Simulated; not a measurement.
Ga2AsP: how the energy converges with the cutoff

Ga2AsP, P1, a = 6.915 Å, b = 6.866 Å, c = 6.766 Å, α, β, γ = 33.6°, 33.5°, 32.7°. The program: PBEsol, PAW, cutoff varied, Γ-centred 8×8×8 mesh on 4 atoms, Gaussian smearing 0.02 eV; no spin polarisation. Single points at one geometry with displaced atoms, the cutoff alone changed; ΔE is the energy at zero smearing over the run at 600 eV. The runs up to 350 eV lie under the cutoff recommended for these PAW datasets.

| cutoff (eV) | ΔE (meV/atom) |
| --- | --- |
| 200 | 5407.64 |
| 250 | ? |
| 300 | 86.26 |
| 350 | 7.43 |
| 420 | 0.98 |

Task: Assume ΔE falls exponentially with the cutoff, fit y = ln ΔE against x, the cutoff in eV, to the other rows, and predict the missing value.

Result: y = 8.596, 4.457, 2.006, -0.020. Means x = 317.5, y = 3.7598; Σ(Δx)² = 25675, ΣΔxΔy = -1025; the slope is their ratio. y = 16.43 − 0.03992 x, a factor of ten per 58 eV. At 250 eV this gives ΔE = 632.70 meV/atom. The run gave 847.25, a ratio of 0.75. Between neighbouring rows the decay runs from a factor of ten per 47 eV to one per 80 eV, so one exponential is only a rough guide. The fast fall gives way to a slow tail, so a fit to low cutoffs promises convergence too early.

8 further runs of this set didn't finish or converge.

Run times: 6 of the runs behind this (PBEsol single point; inputs of 4 atoms) took 20 to 89 s of wall time each (median 34 s), on one thread of Intel Xeon Platinum 8488C (Sapphire Rapids). Launch command: `dft run input.yaml --threads 1 --pin off --max-ram 2560MiB --backend cpu --events-out ev --progress --plain --runs-dir out`. The hosts were shared with other jobs. The program was a development build.
